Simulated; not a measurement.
# Tl: LDA, GGA and meta-GGA on one cell

How much do pressure and electronic structure of Tl hang on the functional? The cell is held and solved under LDA, PBEsol, r²SCAN. Some runs scale the volume too.

Program: an electronic-structure code. Level of theory: DFT, scalar-relativistic, functionals as named in each step. These are calculated values, not measurements.

## Step 1: Starting point

Symmetry: P6_3/mmc, No. 194, hexagonal system. The conventional cell has a = 3.456 Å, b = 3.456 Å, c = 5.525 Å, α = 90.00°, β = 90.00°, γ = 120.00°. Around Tl (site symmetry -6m2) lie 12 Tl at 3.41 to 3.46 Å.

As a file:

```
Tl
1.0
     3.45600    0.00000    0.00000
    -1.72800    2.99298    0.00000
     0.00000    0.00000    5.52500
Tl
2
Direct
  0.33333 0.66667 0.25000
  0.66667 0.33333 0.75000
```

Atoms are numbered in the order of the input: Tl1, Tl2.

## Step 2: LDA, LAPW

Contents of input.yaml:

```yaml
crystal:
  lattice:
    - [3.4559983565, 0.0, 0.0]
    - [-1.7279991783, 2.9929823722, 0.0]
    - [0.0, 0.0, 5.525]
  atoms:
    - { symbol: Tl, position: [0.3333333333, 0.6666666667, 0.25] }
    - { symbol: Tl, position: [0.6666666667, 0.3333333333, 0.75] }
kpoints:
  mp_grid: { grid: [12, 12, 7] }
  band_path:
    path:
      - [0.0, 0.0, 0.0]
      - [0.5, 0.0, 0.0]
      - [0.3333333333, 0.3333333333, 0.0]
      - [0.0, 0.0, 0.0]
      - [0.0, 0.0, 0.5]
      - [0.5, 0.0, 0.5]
      - [0.3333333333, 0.3333333333, 0.5]
      - [0.0, 0.0, 0.5]
      - [0.5, 0.0, 0.5]
    npoints: 5
scf:
  occupations: { method: fermi_dirac, width: 0.03 }
hamiltonian:
  xc: lda
  pseudopotentials: { kind: all_electron, lapw: { basis_error: 0.0005 } }
output:
  forces: true
  stress: true
  eigenvalues: true
```

What it wrote (excerpt; [...] marks lines left out):

```text
LAPW: plane waves up to 6.881 Å⁻¹, error target 5.0e-4 eV per atom; small_component_spin mean_spin; Tl in spheres of 1.704 Å, 35 of its electrons in bands, Dirac shells []
[...]
Pseudopotentials: kind: all_electron
Pseudopotential: Tl, LAPW, valence charge 35, Koelling and Harmon's equation, gaussian nucleus
Functional definition: SPW92
[...]
Crystal: 2 atoms, lattice volume = 57.149 Å³
Basis set: ecut = 180.4032496685274 eV, 313 PW (Γ), exchange–correlation at level 2
Bands: 42, of which v1, the nominal top of the filled ones, is band 35 counted from 1 (34 counted from 0)
Symmetry: 24 space group operations
Space group: P63/mmc (ITA 194), of the structure as read, at distance tolerance 3.9e-5 Å
k-points: 76 of 1008
[...]
SCF iter   1: F=—  HF=-1100957.815591 eV  |F-HF|=—  |Δ(HF+E_count)|=         —  Δρ=3.80e-3  dr2=6.07e-3  ethr=8.60e-6  ⟨swp⟩=3.9  Hψ=21123  notcnv=0
[...]
SCF iter   6: F=-1100957.749992 eV  HF=-1100957.749992 eV  |F-HF|=1.49e-8  |Δ(HF+E_count)|=   2.44e-6  Δρ=5.35e-6  dr2=1.59e-8  ethr=3.31e-9  ⟨swp⟩=2.8  Hψ=9674  notcnv=0
[...]
NSCF: frozen V_eff on 41 k-points
SCF converged after 6 iterations
Free energy (F): -1100957.749992 eV
[...]
E sigma→0 (E₀):  -1100957.748747 eV
Entropy (-TS):   -0.002490 eV (-1.245 meV/atom)
Fermi energy:    15.303252 eV
[...]
--- Forces (eV/Å), atoms counted from 1 ---
  atom   1  Tl     0.00000000    -0.00000000     0.00000000
  atom   2  Tl     0.00000000     0.00000000     0.00000000
[...]
--- Stress (GPa, compression-positive) ---
       -1.310246      -0.000000       0.000000
       -0.000000      -1.310246       0.000000
        0.000000       0.000000      -2.779794
  P = ⅓ Tr σ = -1.8001 GPa (-18.001 kbar)
--- Band table (eV; the first three rows and the last of 76) ---
[...]
```

It took 31 s on 1 thread, shared host.

Result: pressure -1.80 GPa; no gap.

## Step 3: LDA, PAW

input.yaml, as its differences from that of step 2:

```diff
@@ -26,3 +26,3 @@
   xc: lda
-  pseudopotentials: { kind: all_electron, lapw: { basis_error: 0.0005 } }
+  pseudopotentials: { kind: paw }
 output:
@@ -31 +31,2 @@
   eigenvalues: true
+  efg: { contact_densities: true }
```

What it wrote (excerpt; [...] marks lines left out):

```text
Tl: output.efg is read without spin–orbit coupling, which moves field gradients at and beside such atoms by some per cent and up to a factor of two; PAW files take it under magnetization.noncollinear and magnetization.spin_orbit
[...]
Pseudopotentials: kind: paw
Pseudopotential: Tl, paw, valence charge 13, recommended cutoff 420 eV (normal)
[... 1 set-up line as earlier in the session ...]
[...]
Crystal: 2 atoms, lattice volume = 57.149 Å³
Basis set: ecut = 420 eV, 1105 PW (Γ)
Bands: 17, of which v1, the nominal top of the filled ones, is band 13 counted from 1 (12 counted from 0)
[... 2 set-up lines as earlier in the session ...]
k-points: 76 of 1008
[...]
SCF iter   1: F=—  HF=-22293.170166 eV  |F-HF|=—  |Δ(HF+E_count)|=         —  Δρ=4.93e-3  dr2=1.15e-2  ethr=1.77e-3  ⟨swp⟩=6.1  Hψ=6480  notcnv=0
[...]
  atom   1  Tl    -0.00000000     0.00000000     0.00000000
  atom   2  Tl     0.00000000    -0.00000000     0.00000000
[...]
--- Stress (GPa, compression-positive) ---
       -1.318963       0.000000       0.000000
       -0.000000      -1.318963       0.000000
        0.000000       0.000000      -2.789007
  P = ⅓ Tr σ = -1.8090 GPa (-18.090 kbar)
--- PAW observables at the nuclei: V_zz in 10²¹ V/m², potentials from the cell's mean, atoms counted from 1 ---
  atom   1  Tl V_zz =    -0.004730   η = 0.0000   by run symmetry: allowed
            electrostatic potential = -17135.555231 V   contact ρ = 15225307.428512 e/Å³
  atom   2  Tl V_zz =    -0.004730   η = 0.0000   by run symmetry: allowed
            electrostatic potential = -17135.555231 V   contact ρ = 15225307.428512 e/Å³
--- Band table (eV; the first three rows and the last of 76) ---
  k-point 0: bands = ["-1.7032", "-1.4671", "-1.4425", "-1.4425", "-1.3882", "-1.3882", "-1.3270", "-1.3270", "-0.9840", "-0.9840", "-0.0617", "4.8626", "7.1771", "17.9361", "17.9361", "20.0280", "20.0280"]
[...]
```

It took 5.5 s on 1 thread, shared host.

In short: pressure -1.81 GPa; no gap.

## Step 4: PBEsol, LAPW

input.yaml, as its differences from that of step 3:

```diff
@@ -25,4 +25,4 @@
 hamiltonian:
-  xc: lda
-  pseudopotentials: { kind: paw }
+  xc: pbesol
+  pseudopotentials: { kind: all_electron, lapw: { basis_error: 0.0005 } }
 output:
@@ -31,2 +31 @@
   eigenvalues: true
-  efg: { contact_densities: true }
```

What it wrote (excerpt; [...] marks lines left out):

```text
LAPW: plane waves up to 6.880 Å⁻¹, error target 5.0e-4 eV per atom; small_component_spin mean_spin; Tl in spheres of 1.704 Å, 35 of its electrons in bands, Dirac shells []
[...]
[... 2 set-up lines as earlier in the session ...]
Functional definition: PBEsol
[...]
Crystal: 2 atoms, lattice volume = 57.149 Å³
Basis set: ecut = 180.33475478527313 eV, 313 PW (Γ), exchange–correlation at level 2
Bands: 42, of which v1, the nominal top of the filled ones, is band 35 counted from 1 (34 counted from 0)
[... 2 set-up lines as earlier in the session ...]
k-points: 76 of 1008
[...]
SCF iter   1: F=—  HF=-1101255.623248 eV  |F-HF|=—  |Δ(HF+E_count)|=         —  Δρ=4.30e-3  dr2=7.93e-3  ethr=1.12e-5  ⟨swp⟩=3.8  Hψ=21018  notcnv=0
[...]
SCF iter   6: F=-1101255.559288 eV  HF=-1101255.559288 eV  |F-HF|=2.70e-8  |Δ(HF+E_count)|=   3.47e-6  Δρ=6.73e-6  dr2=2.74e-8  ethr=4.08e-9  ⟨swp⟩=2.8  Hψ=9687  notcnv=0
[...]
NSCF: frozen V_eff on 41 k-points
SCF converged after 6 iterations
Free energy (F): -1101255.559288 eV
[...]
E sigma→0 (E₀):  -1101255.558098 eV
Entropy (-TS):   -0.002380 eV (-1.190 meV/atom)
Fermi energy:    15.514625 eV
[...]
--- Forces (eV/Å), atoms counted from 1 ---
  atom   1  Tl     0.00000000    -0.00000000     0.00000000
  atom   2  Tl     0.00000000     0.00000000     0.00000000
[...]
--- Stress (GPa, compression-positive) ---
        0.432740      -0.000000       0.000000
       -0.000000       0.432740       0.000000
        0.000000       0.000000      -0.927560
  P = ⅓ Tr σ = -0.0207 GPa (-0.207 kbar)
--- Band table (eV; the first three rows and the last of 76) ---
[...]
```

Wall time 30 s (1 thread, shared host).

Result: pressure -0.02 GPa; no gap.

## Step 5: PBEsol, PAW

input.yaml, as its differences from that of step 4:

```diff
@@ -26,3 +26,3 @@
   xc: pbesol
-  pseudopotentials: { kind: all_electron, lapw: { basis_error: 0.0005 } }
+  pseudopotentials: { kind: paw }
 output:
@@ -31 +31,2 @@
   eigenvalues: true
+  efg: { contact_densities: true }
```

What it wrote (excerpt; [...] marks lines left out):

```text
Tl: output.efg is read without spin–orbit coupling, which moves field gradients at and beside such atoms by some per cent and up to a factor of two; PAW files take it under magnetization.noncollinear and magnetization.spin_orbit
[...]
[... 3 set-up lines as earlier in the session ...]
[...]
Crystal: 2 atoms, lattice volume = 57.149 Å³
Basis set: ecut = 420 eV, 1105 PW (Γ), exchange–correlation on 48×48×80 points (8 copies of the dense FFT grid, shifted against one another)
Bands: 17, of which v1, the nominal top of the filled ones, is band 13 counted from 1 (12 counted from 0)
[... 2 set-up lines as earlier in the session ...]
k-points: 76 of 1008
[...]
  atom   1  Tl    -0.00000000    -0.00000000     0.00000000
  atom   2  Tl     0.00000000     0.00000000     0.00000000
[...]
--- Stress (GPa, compression-positive) ---
        0.423910      -0.000000       0.000000
        0.000000       0.423910       0.000000
        0.000000       0.000000      -0.936569
  P = ⅓ Tr σ = -0.0296 GPa (-0.296 kbar)
--- PAW observables at the nuclei: V_zz in 10²¹ V/m², potentials from the cell's mean, atoms counted from 1 ---
  atom   1  Tl V_zz =    -0.146700   η = 0.0000   by run symmetry: allowed
            electrostatic potential = -17135.663818 V   contact ρ = 15264583.427529 e/Å³
  atom   2  Tl V_zz =    -0.146700   η = 0.0000   by run symmetry: allowed
            electrostatic potential = -17135.663818 V   contact ρ = 15264583.427529 e/Å³
--- Band table (eV; the first three rows and the last of 76) ---
  k-point 0: bands = ["-1.5253", "-1.2909", "-1.2674", "-1.2674", "-1.2132", "-1.2132", "-1.1519", "-1.1519", "-0.8113", "-0.8113", "0.1684", "5.1280", "7.3594", "18.2054", "18.2054", "20.2880", "20.2880"]
[...]
```

Wall time 7.9 s (1 thread, shared host).

This run gives: pressure -0.03 GPa; no gap; Vzz Tl1 -0.15 (η = 0.00) (10²¹ V/m²).

## Step 6: PBEsol, LAPW, volume × 1.04

Contents of input.yaml:

```yaml
crystal:
  lattice:
    - [3.5014772345, 0.0, 0.0]
    - [-1.7507386173, 3.0323682359, 0.0]
    - [0.0, 0.0, 5.5977057061]
  atoms:
    - { symbol: Tl, position: [0.3333333333, 0.6666666667, 0.25] }
    - { symbol: Tl, position: [0.6666666667, 0.3333333333, 0.75] }
kpoints:
  mp_grid: { grid: [12, 12, 7] }
scf:
  occupations: { method: fermi_dirac, width: 0.03 }
hamiltonian:
  xc: pbesol
  pseudopotentials: { kind: all_electron, lapw: { basis_error: 0.0005 } }
output:
  forces: true
  stress: true
  eigenvalues: true
```

What it wrote (excerpt; [...] marks lines left out):

```text
LAPW: plane waves up to 6.770 Å⁻¹, error target 5.0e-4 eV per atom; small_component_spin mean_spin; Tl in spheres of 1.726 Å, 35 of its electrons in bands, Dirac shells []
[...]
[... 3 set-up lines as earlier in the session ...]
[...]
Crystal: 2 atoms, lattice volume = 59.435 Å³
Basis set: ecut = 174.63935126868938 eV, 313 PW (Γ), exchange–correlation at level 2
Bands: 42, of which v1, the nominal top of the filled ones, is band 35 counted from 1 (34 counted from 0)
[... 2 set-up lines as earlier in the session ...]
k-points: 76 of 1008
[...]
SCF iter   1: F=—  HF=-1101255.608069 eV  |F-HF|=—  |Δ(HF+E_count)|=         —  Δρ=4.05e-3  dr2=7.56e-3  ethr=1.07e-5  ⟨swp⟩=3.9  Hψ=21026  notcnv=0
[...]
SCF iter   6: F=-1101255.549418 eV  HF=-1101255.549418 eV  |F-HF|=5.75e-8  |Δ(HF+E_count)|=   5.51e-6  Δρ=9.42e-6  dr2=6.12e-8  ethr=6.10e-9  ⟨swp⟩=3.0  Hψ=9722  notcnv=0
[...]
SCF converged after 6 iterations
Free energy (F): -1101255.549418 eV
[...]
E sigma→0 (E₀):  -1101255.548035 eV
Entropy (-TS):   -0.002767 eV (-1.384 meV/atom)
Fermi energy:    14.759344 eV
[...]
--- Forces (eV/Å), atoms counted from 1 ---
  atom   1  Tl     0.00000000    -0.00000000    -0.00000000
  atom   2  Tl     0.00000000     0.00000000     0.00000000
[...]
--- Stress (GPa, compression-positive) ---
       -0.846654       0.000000       0.000000
        0.000000      -0.846654       0.000000
        0.000000       0.000000      -2.219754
  P = ⅓ Tr σ = -1.3044 GPa (-13.044 kbar)
--- Band table (eV; the first three rows and the last of 76) ---
[...]
```

It took 24 s on 1 thread, shared host.

Result: pressure -1.30 GPa; no gap.

## Step 7: PBEsol, PAW, volume × 1.04

input.yaml, as its differences from that of step 6:

```diff
@@ -14,3 +14,3 @@
   xc: pbesol
-  pseudopotentials: { kind: all_electron, lapw: { basis_error: 0.0005 } }
+  pseudopotentials: { kind: paw }
 output:
@@ -19 +19,2 @@
   eigenvalues: true
+  efg: { contact_densities: true }
```

What it wrote (excerpt; [...] marks lines left out):

```text
Tl: output.efg is read without spin–orbit coupling, which moves field gradients at and beside such atoms by some per cent and up to a factor of two; PAW files take it under magnetization.noncollinear and magnetization.spin_orbit
[...]
[... 3 set-up lines as earlier in the session ...]
[...]
Crystal: 2 atoms, lattice volume = 59.435 Å³
Basis set: ecut = 420 eV, 1117 PW (Γ), exchange–correlation on 48×48×80 points (8 copies of the dense FFT grid, shifted against one another)
Bands: 17, of which v1, the nominal top of the filled ones, is band 13 counted from 1 (12 counted from 0)
[... 2 set-up lines as earlier in the session ...]
k-points: 76 of 1008
[...]
  atom   1  Tl    -0.00000000     0.00000000     0.00000000
  atom   2  Tl     0.00000000    -0.00000000    -0.00000000
[...]
--- Stress (GPa, compression-positive) ---
       -0.853909       0.000000       0.000000
       -0.000000      -0.853909       0.000000
        0.000000       0.000000      -2.227231
  P = ⅓ Tr σ = -1.3117 GPa (-13.117 kbar)
--- PAW observables at the nuclei: V_zz in 10²¹ V/m², potentials from the cell's mean, atoms counted from 1 ---
  atom   1  Tl V_zz =    +0.208520   η = 0.0000   by run symmetry: allowed
            electrostatic potential = -17134.927532 V   contact ρ = 15264587.401609 e/Å³
  atom   2  Tl V_zz =    +0.208520   η = 0.0000   by run symmetry: allowed
            electrostatic potential = -17134.927532 V   contact ρ = 15264587.401609 e/Å³
--- Band table (eV; the first three rows and the last of 76) ---
  k-point 0: bands = ["-1.9918", "-1.7929", "-1.7701", "-1.7701", "-1.7218", "-1.7218", "-1.6675", "-1.6675", "-1.3580", "-1.3580", "-0.1181", "4.5590", "6.9669", "17.3973", "17.3973", "19.3978", "19.3978"]
[...]
```

Run time: 5.3 s. Hardware: 1 thread, shared host.

In short: pressure -1.31 GPa; no gap; Vzz Tl1 0.21 (η = 0.00) (10²¹ V/m²).

## Step 8: r²SCAN, LAPW

Contents of input.yaml:

```yaml
crystal:
  lattice:
    - [3.4559983565, 0.0, 0.0]
    - [-1.7279991783, 2.9929823722, 0.0]
    - [0.0, 0.0, 5.525]
  atoms:
    - { symbol: Tl, position: [0.3333333333, 0.6666666667, 0.25] }
    - { symbol: Tl, position: [0.6666666667, 0.3333333333, 0.75] }
kpoints:
  mp_grid: { grid: [12, 12, 7] }
  band_path:
    path:
      - [0.0, 0.0, 0.0]
      - [0.5, 0.0, 0.0]
      - [0.3333333333, 0.3333333333, 0.0]
      - [0.0, 0.0, 0.0]
      - [0.0, 0.0, 0.5]
      - [0.5, 0.0, 0.5]
      - [0.3333333333, 0.3333333333, 0.5]
      - [0.0, 0.0, 0.5]
      - [0.5, 0.0, 0.5]
    npoints: 5
scf:
  occupations: { method: fermi_dirac, width: 0.03 }
hamiltonian:
  xc: r2scan
  pseudopotentials: { kind: all_electron, lapw: { basis_error: 0.0005 } }
output:
  forces: true
  stress: true
  eigenvalues: true
```

What it wrote (excerpt; [...] marks lines left out):

```text
LAPW: plane waves up to 6.879 Å⁻¹, error target 5.0e-4 eV per atom; small_component_spin mean_spin; Tl in spheres of 1.704 Å, 35 of its electrons in bands, Dirac shells []
[...]
[... 2 set-up lines as earlier in the session ...]
Functional definition: r2SCAN
[...]
Crystal: 2 atoms, lattice volume = 57.149 Å³
Basis set: ecut = 180.31309589422577 eV, 313 PW (Γ), exchange–correlation at level 3
Bands: 42, of which v1, the nominal top of the filled ones, is band 35 counted from 1 (34 counted from 0)
[... 2 set-up lines as earlier in the session ...]
k-points: 76 of 1008
[...]
SCF iter   1: F=—  HF=-1101682.928540 eV  |F-HF|=—  |Δ(HF+E_count)|=         —  Δρ=2.82e-3  dr2=3.47e-3  dr2_τ=1.15e0  ethr=4.91e-6  ⟨swp⟩=4.1  Hψ=21478  notcnv=0
[...]
the basis was enlarged: its passes take 970.3 KiB over the memory plan, 1 of 1 planned eigensolver slots
[...]
SCF iter   7: F=-1101682.915353 eV  HF=-1101682.915353 eV  |F-HF|=3.03e-9  |Δ(HF+E_count)|=   5.11e-7  Δρ=1.34e-6  dr2=1.02e-9  dr2_τ=9.38e-9  ethr=1.38e-10  ⟨swp⟩=3.1  Hψ=10588  notcnv=0
[...]
NSCF: frozen V_eff on 41 k-points
SCF converged after 7 iterations
Free energy (F): -1101682.915353 eV
[...]
E sigma→0 (E₀):  -1101682.914165 eV
Entropy (-TS):   -0.002376 eV (-1.188 meV/atom)
Fermi energy:    15.719202 eV
[...]
--- Forces (eV/Å), atoms counted from 1 ---
  atom   1  Tl     0.00000000    -0.00000000     0.00000000
  atom   2  Tl    -0.00000000     0.00000000     0.00000000
[...]
--- Stress (GPa, compression-positive) ---
        2.331772      -0.000000       0.000000
       -0.000000       2.331772       0.000000
        0.000000       0.000000       0.910658
  P = ⅓ Tr σ = 1.8581 GPa (18.581 kbar)
--- Band table (eV; the first three rows and the last of 76) ---
[...]
```

Run time: 39 s. Hardware: 1 thread, shared host.

Read from it: pressure 1.86 GPa; no gap.

## Step 9: r²SCAN, PAW

input.yaml, as its differences from that of step 8:

```diff
@@ -26,3 +26,3 @@
   xc: r2scan
-  pseudopotentials: { kind: all_electron, lapw: { basis_error: 0.0005 } }
+  pseudopotentials: { kind: paw }
 output:
@@ -31 +31,2 @@
   eigenvalues: true
+  efg: { contact_densities: true }
```

What it wrote (excerpt; [...] marks lines left out):

```text
Tl: output.efg is read without spin–orbit coupling, which moves field gradients at and beside such atoms by some per cent and up to a factor of two; PAW files take it under magnetization.noncollinear and magnetization.spin_orbit
[...]
[... 1 set-up line as earlier in the session ...]
Pseudopotential: Tl, paw, valence charge 13, recommended cutoff 500 eV (meta_gga)
[... 1 set-up line as earlier in the session ...]
[...]
Crystal: 2 atoms, lattice volume = 57.149 Å³
Basis set: ecut = 500 eV, 1461 PW (Γ), exchange–correlation on 108×108×180 points (64 copies of the dense FFT grid, shifted against one another)
Bands: 17, of which v1, the nominal top of the filled ones, is band 13 counted from 1 (12 counted from 0)
[... 2 set-up lines as earlier in the session ...]
k-points: 76 of 1008
[...]
  atom   1  Tl    -0.00000000    -0.00000000     0.00000000
  atom   2  Tl     0.00000000     0.00000000     0.00000000
[...]
--- Stress (GPa, compression-positive) ---
        2.322451      -0.000000       0.000000
       -0.000000       2.322451       0.000000
        0.000000       0.000000       0.898704
  P = ⅓ Tr σ = 1.8479 GPa (18.479 kbar)
--- PAW observables at the nuclei: V_zz in 10²¹ V/m², potentials from the cell's mean, atoms counted from 1 ---
  atom   1  Tl V_zz =    -0.293525   η = 0.0000   by run symmetry: allowed
            electrostatic potential = -17136.560350 V   contact ρ = 15277201.053200 e/Å³
  atom   2  Tl V_zz =    -0.293525   η = 0.0000   by run symmetry: allowed
            electrostatic potential = -17136.560350 V   contact ρ = 15277201.053200 e/Å³
--- Band table (eV; the first three rows and the last of 76) ---
  k-point 0: bands = ["-2.0294", "-1.8032", "-1.7806", "-1.7806", "-1.7258", "-1.7258", "-1.6631", "-1.6631", "-1.3133", "-1.3133", "-0.0692", "5.0221", "7.4863", "18.6085", "18.6085", "20.7717", "20.7717"]
[...]
```

It took 10 s on 1 thread, shared host.

Read from it: pressure 1.85 GPa; no gap; Vzz Tl1 -0.29 (η = 0.00) (10²¹ V/m²).

## Step 10: Functionals side by side

| run | pressure (GPa) | Vzz Tl1 (10²¹ V/m²) | SCF cycles, all passes |
| --- | --- | --- | --- |
| LDA, LAPW | -1.80 | – | 6 |
| LDA, PAW | -1.81 | 0.00 | 6 |
| PBEsol, LAPW | -0.02 | – | 6 |
| PBEsol, PAW | -0.03 | -0.15 | 6 |
| PBEsol, LAPW, volume × 1.04 | -1.30 | – | 6 |
| PBEsol, PAW, volume × 1.04 | -1.31 | 0.21 | 6 |
| r²SCAN, LAPW | 1.86 | – | 7 |
| r²SCAN, PAW | 1.85 | -0.29 | 7 |

## Step 11: Outcome

| quantity | value |
| --- | --- |
| pressure, LDA (LAPW) | -1.80 GPa |
| pressure, PBEsol (LAPW) | -0.02 GPa |
| pressure, r²SCAN (LAPW) | 1.86 GPa |
| pressure, PBEsol, LAPW, volume × 1.04 | -1.30 GPa |

What this shows: LAPW pressures run LDA (-1.8 GPa) < PBEsol (0.0 GPa) < r²SCAN (1.9 GPa); a lower pressure means a smaller equilibrium volume. A straight line through the two PBEsol volumes puts zero pressure near 28.56 Å³/atom. Over the pairs set side by side here (LDA, PBEsol, PBEsol, r²SCAN), PAW stays within 0.01 GPa of LAPW. Spin-orbit coupling is left out, though the cell holds Tl; in elements this heavy it can shift bands and gaps by tenths of an eV.
